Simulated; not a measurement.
Clean, relaxed (110) surface of GaAs, space group F-43m (No. 216) (top face towards +c; held atoms: 1, 2, 3, 4, 5, 6, 7, 8):

```xyz
16
Lattice="8.0267 0.0000 0.0000 0.0000 5.6757 0.0000 0.0000 0.0000 22.0200" Properties=species:S:1:pos:R:3 pbc="T T T"
Ga    2.0067    2.8379    8.0000
Ga    6.0200    2.8379    8.0000
As    4.0134    1.4189    8.0000
As    0.0000    1.4189    8.0000
Ga    4.0134    0.0000   10.0067
Ga    0.0000    0.0000   10.0067
As    6.0200    4.2568   10.0067
As    2.0067    4.2568   10.0067
Ga    6.0200    2.8654   12.1386
Ga    2.0067    2.8654   12.1386
As    0.0000    1.4499   12.0289
As    4.0134    1.4499   12.0289
Ga    0.0000   -0.3498   13.6491
Ga    4.0134   -0.3498   13.6491
As    2.0067    4.0988   14.2935
As    6.0200    4.0988   14.2935
```

Theory: DFT PBE+D3(BJ), scalar-relativistic, plane waves, PAW. Cutoff 420 eV; k points 2×3×1 on the computed 21-atom cell (Γ-centred); Gaussian smearing, width 0.05 eV; no spin polarisation. The cell repeats along c with a dipole correction in the vacuum.

CH3F is put on the top face, one molecule per 45.6 Å², and relaxed from 3 starts; the cell is lengthened along c to keep the vacuum. E_ads is per molecule, from the clean relaxed slab and the free relaxed molecule; negative means bound; no zero-point or thermal terms, forces under 0.04 eV/Å, and the free molecule is spin-polarised where open-shell. Heights count from the highest slab atom. Δp counts per cell along +c.

```csv
start,E_ads (eV),molecule,lowest atom's height (Å),shortest contact,Δp (e·Å)
"random tilt, lowest atom H over a bridge Ga-Ga site",-0.31,whole,1.72,F–Ga 2.53 Å,+0.217
"upright, lowest atom H over a top As site",-0.31,whole,1.74,F–Ga 2.54 Å,+0.218
"heteroatom down, lowest atom F over a top As site",-0.27,whole,1.45,F–Ga 2.50 Å,+0.341
```

Each end is the local minimum that its start leads to.

Wall times, where recorded: PBE+D3(BJ) cell relaxation (2 atoms), 5.2 s; PBE+D3(BJ) single point (3 runs, 5 to 21 atoms), 2 to 17 s each; PBE+D3(BJ) relaxation (4 runs, 16 to 21 atoms), 1.7 to 13 min each. They ran on 4 threads of Arm Neoverse V2 or Intel Xeon 6975P-C (Granite Rapids). Launch command: `dft run input.yaml --threads 4 --pin off --max-ram 10240MiB --backend cpu --events-out ev --progress --plain --runs-dir out`. Each time covers all that its run computed. The hosts were shared with other jobs. The program was a development build.
